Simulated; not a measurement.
How NbH stores the work of compression

These are results of an electronic-structure code, DFT PBE, scalar-relativistic, plane waves, PAW, not measurements. Run with 420 eV cutoff, 18×18×18 k-mesh, Gaussian smearing of 0.10 eV, no spin polarisation.

Reference structure (relaxed):

```xyz
2
Lattice="-1.6070 1.6070 1.9642 1.6070 -1.6070 1.9642 1.6070 1.6070 -1.9642" Properties=species:S:1:pos:R:3 pbc="T T T"
Nb    0.0000    0.0000    0.0000
H     0.0000    0.0000    1.9642
```

Cell and atoms were relaxed at each target pressure within the start's symmetry (I4/mmm), at zero temperature; other phases can be more stable under pressure. H = E + PV with P the target; E is the free energy at the smearing used, whose derivative the pressure is, per atom and counted from zero pressure. The mesh named is that at zero pressure; some other pressures ran on another.

```tsv
P (GPa)	V (Å³/atom)	E − E0 (meV)	H − H0 (meV)
0	10.144	0.0	0.0
3	9.990	1.4	188.5
8	9.753	9.5	496.5
15	9.452	31.0	915.9
30	8.935	102.7	1775.6
60	8.193	307.5	3375.8
```

Question: Thermodynamics gives dH/dP = V along a relaxed path. Integrate V over P by the trapezoid rule and compare with the computed enthalpies.

Answer: With 1 eV/Å³ = 160.22 GPa, each step adds the mean volume times ΔP / 160.22:
```
P (GPa)  ∫V dP (meV) H − H0 (meV) difference (meV)
      3        188.5         188.5               0.0
      8        496.6         496.5               0.1
     15        916.1         915.9               0.2
     30       1776.8        1775.6               1.2
     60       3380.4        3375.8               4.5
```

V(P) curves upward, so the trapezoid rule runs high; integrating a smooth curve through the same points puts that excess at about 5.5 meV at 60 GPa, against the 4.5 meV found.

Question: At 60 GPa, how much of the enthalpy change is stored energy and how much is the PV term?

Answer: E rises by 308 meV/atom and PV is 60 × 8.193 / 160.22 = 3068 meV/atom, so PV makes 91 % of ΔH. So between rival structures at high pressure a small difference in volume can outweigh the difference in energy: 1 % of this volume is worth 30.7 meV/atom at this pressure.

Question: What bulk modulus do the lowest pressures give?

Answer: From the pressures that the runs reached, -3.00 GPa (10.311 Å³) and 3.00 GPa (9.990 Å³), B = −ΔP/Δln V = 6.00 / 0.0317 = 190 GPa, a mean over that range.

Timing: 7 of the runs behind this (inputs of 2 atoms) needed 27 to 54 s of wall time each (median 42 s), on one thread (processor not recorded). Among them: PBE cell relaxation, 44 s. Launch command: `dft run input.yaml --threads 1 --pin off --max-ram 1331MiB --backend cpu --events-out ev --progress --plain --runs-dir out`. The program was a development build.
